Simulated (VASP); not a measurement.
Runs of VASP 6.6.1 on Ti3AlC. The structure is cubic, space group Pm-3m (No. 221). The conventional cell has a = 4.170 Å, b = 4.170 Å, c = 4.170 Å, α = 90.00°, β = 90.00°, γ = 90.00°. Ti (site symmetry 4/mmm) is surrounded by 2 C at 2.08 Å. Al (site symmetry m-3m) has 12 Ti at 2.95 Å as nearest neighbours. C (site symmetry m-3m) has 6 Ti at 2.08 Å as nearest neighbours. The cell comes from a database or a generator and needn't be the stable form of this composition.

| level | gap on the mesh (eV) | pressure (GPa) | relaxed volume (Å³/atom) |
| --- | --- | --- | --- |
| PBE+D4 | none | 0.0 | 14.33 |
| PBE+D3(BJ) | none | 0.0 | 14.10 |
| PBE+D2 | none | 0.0 | 14.64 |
| PBE | none | 0.0 | (a) |
| PBE+rVV10 | none | 0.0 | - |

Alike in all rows: task relaxation of cell and atoms; potentials or basis VASP PAW PBE potentials, release 64 (Ti_sv, Al, C); no spin polarisation; cell relaxed; k mesh 5 × 5 × 5; cutoff (eV) 600; smearing fermi-dirac 0.05 eV.

Task: Estimate the missing entries.

Result: (a) 14.60.

Caveats: pairwise dispersion overbinds metals, which lowers pressure and volume (some runs); atom-pairwise D2, TS and ULG terms overbind metals (some runs); the relaxation stopped at its first step, so nothing moved (some runs).

A gap of «none» marks a metal or a gap under the smearing width.

Time and hardware: 5 timed runs behind this (inputs of 5 atoms) took 32 to 54 s of wall time each (median 37 s), on one MPI rank of Intel Xeon 6975P-C (Granite Rapids). For example: PBE+D2 cell relaxation, 32 s; PBE cell relaxation, 35 s; PBE+D3(BJ) cell relaxation, 37 s; PBE+D4 cell relaxation, 38 s. The times give a sense of scale, and aren't a controlled comparison. The hosts were shared with other jobs, which can slow a run.
